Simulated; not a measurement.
## Relaxing Li3Hg

All numbers below come from DFT PBE, scalar-relativistic, plane waves, PAW.

The start is a database structure of Li3Hg, space group Fm-3m (No. 225).

Input of the last, converged step (default PAW datasets):

```yaml
crystal:
  lattice:
    - [0.0, 3.2805, 3.2805]
    - [3.2805, 0.0, 3.2805]
    - [3.2805, 3.2805, 0.0]
  atoms:
    - { symbol: Li, position: [0.25, 0.25, 0.25] }
    - { symbol: Li, position: [0.75, 0.75, 0.75] }
    - { symbol: Li, position: [0.5, 0.5, 0.5] }
    - { symbol: Hg, position: [0.0, 0.0, 0.0] }
basis:
  ecutwfc: 420
kpoints:
  mp_grid: { grid: [12, 12, 12] }
hamiltonian:
  xc: pbe
scf:
  occupations: { method: gaussian, width: 0.1 }
output:
  forces: true
  stress: true
  eigenvalues: true
relax:
  adjacent_minimum: "off"
  f_tol: 0.01
  max_steps: 80
  cell: { stress_tol: 0.05 }
```

Launched as:

```bash
dft run input.yaml --threads 1 --pin off --max-ram 2560MiB --backend cpu --events-out ev --progress --plain --runs-dir out
```

It took 7.7 s on 1 thread of Intel(R) Xeon(R) 6975P-C (Granite Rapids) (shared host), peak memory 0.44 GiB.

The program printed at the end:

```
SCF converged after 5 iterations
Free energy (F): -14428.666340 eV
Harris-Foulkes:  -14428.666340 eV  (|F-HF|=7.28e-12)
Internal energy: -14428.658039 eV  (E = F + TS)
E sigma→0 (E₀):  -14428.662190 eV
Entropy (-TS):   -0.008301 eV (-2.075 meV/atom)
Fermi energy:    6.380506 eV
--- Per-component energies (eV) ---
  E_band       = -789.423012
  E_kinetic    = 669.219476
  E_local      = -3844.403878  (includes V_loc(G=0)·N_el)
  E_nonlocal   = -29.715349
  E_hartree    = 1598.849028
  E_xc         = -253.040682
  E_vxc        = -304.379318  (∫ρ·V_xc dr)
  E_paw        = -10006.205118  (= ΣΔE_a)
  E_vpaw       = -477.843297  (= ΣTr[D̂ρ^β])
  E_aug_tail   = 0.000971  (compensation charges beyond the density's cutoff)
  E_ewald      = -2563.362487
  E_smearing   = -0.008301  (= −TS)
  E_closure    = 0.000000  (closes the sum)
  Σ components = -14428.666340   (vs F -14428.666340, Δ=0.00e0)
--- Forces (eV/Å), atoms counted from 1 ---
  atom   1  Li     0.00000000     0.00000000     0.00000000
  atom   2  Li     0.00000000     0.00000000     0.00000000
  atom   3  Li     0.00000000     0.00000000     0.00000000
  atom   4  Hg     0.00000000     0.00000000     0.00000000
  max |Σ_I F_I| component: 1.85e-17 eV/Å
--- Stress (GPa, compression-positive) ---
       -0.001981       0.000000       0.000000
        0.000000      -0.001981       0.000000
        0.000000       0.000000      -0.001981
  P = ⅓ Tr σ = -0.0020 GPa (-0.020 kbar)
--- Relaxed structure (2 steps of the walk, 2 accepted, 1 SCFs on fresh bases) ---
  F+E_penalty+E_count = -14428.66634038 eV   max|allowed force component| = 8.789e-17 eV/Å   (the final SCF, on the basis selected at the relaxed cell)
  cell:  # Å, volume = 70.0225 Å³
    - [0.000000, 3.271417, 3.271417]
    - [3.271417, 0.000000, 3.271417]
    - [3.271417, 3.271417, 0.000000]
  atoms:
    - { symbol: Li, position: [0.25, 0.25, 0.25] }
    - { symbol: Li, position: [0.750000, 0.750000, 0.750000] }
    - { symbol: Li, position: [0.5, 0.5, 0.5] }
    - { symbol: Hg, position: [0.000000, 0.000000, 0.000000] }
```

Absolute energies hang on the potentials; compare differences alone.

The result has space group Fm-3m (No. 225). Li on Wyckoff site c (2 atoms of the primitive cell) has 4 Hg at 2.83 Å, 4 Li at 2.83 Å and 6 Li at 3.27 Å; Li on Wyckoff site b (1 atom of the primitive cell) has 8 Li at 2.83 Å and 6 Hg at 3.27 Å; Hg has 8 Li at 2.83 Å and 6 Li at 3.27 Å.

Against the elements it lies at -0.29 eV/atom. The zero of energy is the elements' standard structures at the same level; no fitted shifts are applied.

For metals, differences of a few meV/atom aren't resolved. Spin–orbit coupling is left out.

Symmetry constrained the relaxation, so the result can be a saddle point.